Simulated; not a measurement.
Does BaZnO2 in P3_121 form from BaO and ZnO?

Plane-wave DFT with scalar-relativistic PAW potentials, cutoff 420 eV, Γ-centred meshes chosen by cell and gap, Gaussian smearing with energies taken to zero width. Every cell was relaxed (cell and atoms) in a run of its own, within the symmetry of its start. Functional: PBE.

The ternary relaxed to P3_121, 12 atoms in the computed cell, a = 5.935 Å, c = 6.790 Å; sites (symmetry × multiplicity) Ba .2. × 3, Zn .2. × 3, O 1 × 6.

Total energies hold large constants for each element; a whole number of eV per atom of each element is taken off below, which cancels in a balanced reaction.

| compound | lowest structure computed | structures tried | V (Å³/atom) | gap on mesh (eV) | E (eV per formula unit, common shift removed) |
| --- | --- | --- | --- | --- | --- |
| BaZnO2 | P3_121 | 1 | 17.26 | 2.38 | -7.6348 |
| BaO | Fm-3m | 3 | 21.65 | 2.10 | -4.5463 |
| ZnO | P6_3mc | 4 | 12.32 | 0.74 | -2.8466 |

Task: Balance the reaction and work out its energy at 0 K.

Result: The balance is BaO + ZnO → BaZnO2. ΔE = -0.242 eV per formula unit, -60 meV/atom, and the volume changes by 1.6 %. The ternary lies below these binaries, so it can form from them; whether it is stable also hangs on other ternaries and on other oxidation states, which this balance leaves out. Against the elements it is bound by 2.03 eV/atom, 34 times the size of this reaction energy: most of the binding is already in the binaries, and stability is decided by the small rest. A lower form of a binary that wasn't tried would raise the value, and a lower form of the ternary would lower it.

Spin-orbit coupling is left out, which matters for the bands of heavy elements.

Timing: 6 timed runs behind this needed 2.9 to 77 s of wall time each (median 25 s), on 1 to 4 threads of AMD EPYC (Zen 3) or Intel Xeon 6975P-C (Granite Rapids), where recorded. Some hosts were shared, so the times are rough. The program was a development build.
